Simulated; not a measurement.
Here is a calculation.

Contents of input.yaml:

```yaml
crystal:
  lattice:
    - [1.445, 0.834271139, 5.4666666667]
    - [-1.445, 0.834271139, 5.4666666667]
    - [0.0, -1.668542278, 5.4666666667]
  atoms:
    - { symbol: W, position: [0.0, 0.0, 0.0] }
    - { symbol: "N", position: [0.823, 0.823, 0.823] }
    - { symbol: "N", position: [0.177, 0.177, 0.177] }
hamiltonian:
  xc: rpbe
  pseudopotentials: { kind: paw }
  dispersion: d3bj
kpoints:
  mp_grid: { grid: [11, 11, 11] }
scf:
  occupations: { method: fermi_dirac, width: 0.05 }
output:
  forces: true
  stress: true
  eigenvalues: true
relax:
  f_tol: 0.01
  max_steps: 40
  cell: { stress_tol: 0.05 }
```

Potentials or basis: built-in PAW.

Launch:

```console
$ dft run input.yaml --threads 2 --pin off --max-ram 5632MiB --backend cpu --events-out ev --progress --plain --runs-dir out
```

Question: Predict the space group after relaxing (to 0.05 Å).

Answer: R-3m (No. 166).

Question: Predict the band gap on the k mesh.

Answer: None (metal or under the smearing width).

Question: Predict the relaxed cell.

Answer: a = 4.702 Å, b = 4.702 Å, c = 4.702 Å, α = 36.70°, β = 36.70°, γ = 36.70°.

The path:
```tsv
step	energy change (eV)	largest force (eV/Å)	volume (Å³)
1	0.0000	0.5507	39.54
2	-0.0450	1.4805	34.84
3	-0.7935	2.0574	30.61
4	-1.6691	3.8226	27.14
5	-2.8758	3.7122	25.57
6	-4.4238	3.8425	25.48
7	-5.9162	3.0783	25.51
8	-7.0722	1.9876	28.08
9	-7.3452	0.8882	29.20
10	-7.4636	0.1687	30.85
11	-7.5162	0.1607	31.40
12	-7.5539	0.0247	32.57
13	-7.5564	0.0239	33.41
14	-7.5565	0.0384	33.41
15	-7.5566	0.0016	33.41
16	-7.5537	0.0017	33.41
17	-7.5544	0.0041	33.26
18	-7.5545	0.0002	33.25
19	-7.5540	0.0003	33.25
```

Caveat: the volume moved by over 15 %; the plane-wave basis is chosen anew once the cell has moved, so the energies of steps on either side of that aren't comparable; the volume moved by -16 % from the deposited cell, more than functionals usually miss; pairwise dispersion overbinds metals, which lowers pressure and volume; the PAW data sets come from PBE, with cores solved anew for the run's functional, which leaves a small shift of forces and pressure. The run has no spin-orbit coupling, so splittings on W are missing.
